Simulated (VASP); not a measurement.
Write the native input for VASP 6.6.1 that does the following.

```
Task                   : single point
Functional             : PBE
Potentials or basis    : VASP PAW PBE potentials, release 64 (Nd, Te)
Cutoff                 : 900 eV
k mesh                 : 9 × 9 × 9
Occupations            : gaussian, width 0.02 eV
Spin                   : collinear spin, ferromagnetic start
Starting moments       : [3.0, 0.0] μB
Further INCAR settings : ADDGRID = False; ALGO = Normal; EDIFF = 1e-08; NBANDS = 21
```

The structure of NdTe lies in POSCAR:

```
NdTe
1.0
    0.0000000000      3.1310000000      3.1310000000
    3.1310000000      0.0000000000      3.1310000000
    3.1310000000      3.1310000000      0.0000000000
Nd Te
1 1
Direct
    0.0000000000      0.0000000000      0.0000000000
    0.5000000000      0.5000000000      0.5000000000
```

The input as run:

INCAR

```
ADDGRID = False
ALGO = Normal
EDIFF = 1E-8
ENCUT = 900
GGA = PE
ISIF = 2
ISMEAR = 0
ISPIN = 2
LASPH = True
LCHARG = False
LMAXMIX = 6
LORBIT = 11
LREAL = False
LWAVE = False
MAGMOM = 3 0
NBANDS = 21
NELM = 100
PREC = Accurate
SIGMA = 0.02
```

KPOINTS

```
k-points
0
Gamma
  9 9 9
```

Potentials or basis: VASP PAW PBE potentials, release 64 (Nd, Te).

Command:

```bash
$ cat potpaw_PBE.64/Nd/POTCAR potpaw_PBE.64/Te/POTCAR > POTCAR
$ mpirun -np 1 vasp_std > vasp.out
```

It gave:

```yaml
Pressure: 4.4 GPa
Band_gap_on_the_k_mesh: none (metal or under the smearing width)
Net_moment: 3.66 μB per cell
Site_moments: Nd +3.24; Te -0.04 μB
Valence_electrons_inside_the_program's_atomic_spheres: Nd 11.26; Te 3.53
```

Caveat: the magnetic or orbital state may not be the lowest; spin-orbit coupling is left out, which moves the levels of the heavy elements; without U or exact exchange the f levels are misplaced, which can close gaps and shift moments and volumes.

It took 6.2 min on 1 thread of Intel(R) Xeon(R) Platinum 8488C (Sapphire Rapids), on a shared host, peak memory 0.52 GiB.
